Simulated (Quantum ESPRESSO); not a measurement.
Crystal: BeNi.

```xyz
2
Lattice="2.5870 0.0000 0.0000 0.0000 2.5870 0.0000 0.0000 0.0000 2.5870" Properties=species:S:1:pos:R:3 pbc="T T T"
Ni    1.2935    1.2935    1.2935
Be    0.0000    0.0000    0.0000
```

The cell comes from a database or a generator and needn't be the stable form of this composition.

```yaml
Program: Quantum ESPRESSO 7.5
Task: single point
Functional: PBE
Potentials_or_basis: SSSP 1.3 efficiency PBE
Cutoff: 748 eV
Density_cutoff: 5987 eV
k_mesh: 10 × 10 × 10
Occupations: fermi-dirac, width 0.05 eV
Spin: collinear spin, ferromagnetic start
Starting_moments: "[1.0, 0.0] μB"
```

On this cell: pressure 5.9 GPa; largest force zero by symmetry; net moment 0.00 μB per cell; band gap on the k mesh none (metal or under the smearing width).

The same run follows on a disturbed copy (atoms moved at random, drawn with an rms of 0.05 Å):

```
CELL_PARAMETERS angstrom
2.58700 0.00000 0.00000
0.00000 2.58700 0.00000
0.00000 0.00000 2.58700
ATOMIC_POSITIONS crystal
Ni 0.50299 0.51025 0.51094
Be 0.01814 0.01334 0.98009
```

What changes?

The energy (extrapolated to zero smearing) moves by +14.5 meV/atom; pressure 6.5 GPa; largest force 0.652 eV/Å; net moment 0.00 μB per cell; band gap on the k mesh none (metal or under the smearing width).

Forces in eV/Å, atoms in the order of the input:
```
Ni   0.290  0.059 -0.581
Be  -0.290 -0.059  0.581
```

Stress tensor (GPa, compression positive):
```
 6.63  0.06 -0.58
 0.06  6.81 -0.12
-0.58 -0.12  6.06
```

Cost: of two timed runs behind this (PBE single point; inputs of 2 atoms), the shorter took 42 s of wall time and the longer 5.1 min, on one thread of Arm Neoverse V2. Launch command of the longer: `OMP_NUM_THREADS=1 pw.x -in pw.in > pw.out`. The hosts were shared with other jobs, which can slow a run.
